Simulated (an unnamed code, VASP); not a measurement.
**Two plane-wave programs on HgSe**

Contents of INCAR:

```
SYSTEM = HgSe
ALGO     = Normal         ! electronic algorithm
EDIFF    = 1E-6           ! SCF threshold, eV
ENCUT    = 520            ! plane-wave cutoff, eV
GGA      = PE             ! functional
ISIF     = 2              ! what is computed and relaxed
ISMEAR   = 0              ! smearing method
LASPH    = .True.         ! aspherical terms in the spheres
LCHARG   = .False.        ! write CHGCAR
LREAL    = .False.        ! projectors in reciprocal space
LWAVE    = .False.        ! write WAVECAR
NBANDS   = 16             ! bands
NELM     = 80             ! most SCF steps
PREC     = Accurate       ! precision mode
SIGMA    = 0.018000000000000002 ! smearing width, eV
```

KPOINTS

```
k-points
0
Gamma
  8 8 8
  0 0 0
```

The input POSCAR:

```
HgSe
1.0
    0.0000000000      3.0390000000      3.0390000000
    3.0390000000      0.0000000000      3.0390000000
    3.0390000000      3.0390000000      0.0000000000
Hg Se
1 1
Direct
    0.0000000000      0.0000000000      0.0000000000
    0.7500000000      0.7500000000      0.7500000000
```

The input input.yaml:

```yaml
crystal:
  lattice:
    - [0.0, 3.039, 3.039]
    - [3.039, 0.0, 3.039]
    - [3.039, 3.039, 0.0]
  atoms:
    - { symbol: Hg, position: [0.0, 0.0, 0.0] }
    - { symbol: Se, position: [0.75, 0.75, 0.75] }
hamiltonian:
  xc: pbe
  pseudopotentials: { kind: paw }
kpoints:
  mp_grid: { grid: [8, 8, 8] }
scf:
  occupations: { method: gaussian, width: 0.018 }
output:
  forces: true
  stress: true
  eigenvalues: true
```

Alike in both runs: task single point; functional PBE; k mesh 8 × 8 × 8; occupations gaussian, width 0.018 eV; no spin polarisation.

|  | VASP | unnamed code |
| --- | --- | --- |
| version | VASP 6.6.1 | unnamed code |
| potentials or method | VASP PAW PBE potentials, release 64 (Hg, Se) | unnamed-code PAW |
| plane-wave cutoff (eV) | 520 | 420 |
| valence electrons in the cell | 18 | 36 |

```csv
,VASP,unnamed code,unnamed code less VASP
gap on the k mesh at the Fermi level (eV),none,none,-
pressure (GPa),5.0,4.7,-0.31
```

A gap of «none» marks a metal or a gap that the smearing closes. With one functional, cell and mesh, what is left measures potentials, basis and numerics. The two sets of potentials don't hold the same shells in valence.

The runs have no spin-orbit coupling, so splittings on Hg are missing.

How long it took:

- unnamed code: 2.2 s of wall time on 2 threads of an Intel Xeon at 2.5 GHz (Skylake/Cascade Lake), started by `dft run input.yaml --threads 2 --pin off --max-ram 5632MiB --backend cpu --events-out ev --progress --plain --runs-dir out`.

Each time is that of a single run on a host shared with other jobs, which can slow it. A run may also have computed things that aren't shown. The unnamed code was a development build. These times show the scale of the cost.
